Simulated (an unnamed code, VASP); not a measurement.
**One calculation of LiBr, two programs**

```xyz
4
Lattice="4.1399 0.0000 0.0000 -2.0699 3.5852 0.0000 0.0000 0.0000 6.6933" Properties=species:S:1:pos:R:3 pbc="T T T"
Li    2.0699    1.1951    5.8692
Li    0.0000    2.3902    2.5225
Br    2.0699    1.1951    3.3341
Br    0.0000    2.3902    6.6807
```

The cell comes from a database or a generator and needn't be the stable form of this composition.

Alike in both runs: task relaxation of cell and atoms; functional PBEsol; k mesh 6 × 6 × 4; occupations gaussian, width 0.02 eV; no spin polarisation.

|  | VASP | unnamed code |
| --- | --- | --- |
| version | VASP 6.6.1 | unnamed code |
| potentials or method | VASP PAW PBE potentials, release 64 (Li_sv, Br) | scalar-relativistic, plane waves, PAW |
| plane-wave cutoff (eV) | 600 | 420 |
| valence electrons in the cell | 20 | 20 |

The unnamed code gave:

| Property | Result |
| --- | --- |
| gap on the k mesh at the Fermi level, each at its own relaxed structure (eV) | 4.83 |
| relaxed volume (Å³/atom) | 24.49 |
| relaxed cell length with the largest relative difference (Å) | 6.622 |

Task: What did VASP give for the same quantities?

Result: gap on the k mesh at the Fermi level, each at its own relaxed structure (eV): 4.83; relaxed volume (Å³/atom): 24.48; relaxed cell length with the largest relative difference (Å): 6.613.

Caveats: the cutoff is under 1.25 times the usual one of these potentials, so pressure, stress and relaxed cells hold a basis-set (Pulay) error (VASP); the PAW data sets were made with another functional, which shifts forces and pressure a little (VASP). A k mesh can miss the band edges.

Run times:

- unnamed code: 9.2 s of wall time on 2 threads of an Arm Neoverse V1, started by `dft run input.yaml --threads 2 --pin off --max-ram 5120MiB --backend cpu --events-out ev --progress --plain --runs-dir out`.

Each run was timed once on a host shared with other jobs, which can slow it. The unnamed code's time covers its whole relaxation, of 5 steps. The unnamed code was a development build.
